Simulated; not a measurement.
## Ta2CS2, space group P-3m1: a comparison of functionals at one structure

Computed with the Python package of the program (0.2.0).

Input file `ta2cs2.extxyz`:
```text
5
Lattice="3.28676452 0.0 0.0 -1.64338226 2.84642157 0.0 0.0 0.0 8.82369465" Properties=species:S:1:pos:R:3 pbc="T T T"
Ta    1.64338228    0.94880718    7.63977613
Ta   -0.00000002    1.89761439    1.18391852
C     0.00000000    0.00000000    0.00000000
S    -0.00000002    1.89761439    6.03646016
S     1.64338228    0.94880718    2.78723449
```

The script, `xc_ta2cs2.py`:
```python
import warnings

import dft
from tabulate import tabulate


def main() -> None:
    warnings.simplefilter("ignore", dft.DeckWarning)

    system = dft.Crystal.from_extxyz("ta2cs2.extxyz")

    base = (
        system.calculation()
        .scf(tolerance=1e-08)
        .basis(28 * dft.Ry, xc_grid=2)
        .kpoints(length=12)
        .pseudopotentials("paw")
        .occupations("fermi_dirac", width=0.15)
        .stress()
    )

    rows = []
    for value in ["blyp", "pbesol", "lda"]:
        rep = base.functional(value).run(threads=1).report
        rows.append((value, rep["free_energy_ev"] / len(rep["lattice"]["sites"]), rep["n_iterations"], sum(rep["stress_gpa"][i][i] for i in range(3)) / 3, rep["n_kpoints"]))

    print(tabulate(rows, headers=["functional", "F/atom (eV)", "iterations", "P (GPa)", "k-points"], floatfmt=".4f", tablefmt="grid"))


if __name__ == "__main__":
    main()
```

```console
$ python xc_ta2cs2.py
+--------------+---------------+--------------+-----------+------------+
| functional   |   F/atom (eV) |   iterations |   P (GPa) |   k-points |
+==============+===============+==============+===========+============+
| blyp         |    -4396.3001 |            8 |    9.4504 |          4 |
+--------------+---------------+--------------+-----------+------------+
| pbesol       |    -4326.8662 |            7 |   -2.5887 |          4 |
+--------------+---------------+--------------+-----------+------------+
| lda          |    -4270.4175 |            7 |   -6.1882 |          4 |
+--------------+---------------+--------------+-----------+------------+
```

Reading the output:
- The cutoff lies under the one recommended for these potentials.
- Spin is left out of this run.
- Under the recommended cutoff a pressure can be off by several GPa, even in sign.
- BLYP can be off by several per cent in the lattices of metals, and by several GPa in the pressure at a fixed cell.
- For a metal this mesh is far too coarse, so the numbers only illustrate the procedure.
- The smearing is wide enough that free energy and stress hold a thermal part of the electrons.
- The program warned that this SCF threshold is loose for forces or stresses.
- Pressure is positive in compression.
- Spin-orbit coupling, which matters for elements this heavy, is left out.
- The structure comes from a database of computed cells and needn't be a stable or known phase.
- Total energies of different functionals can't be compared; pressures, moments and gaps at this one structure can.
- The script silences the warnings on its input, which a real study should read.
- It ran for 3.7 s on 1 thread of Arm Neoverse V1, with other jobs on the host, peak memory 0.37 GiB.
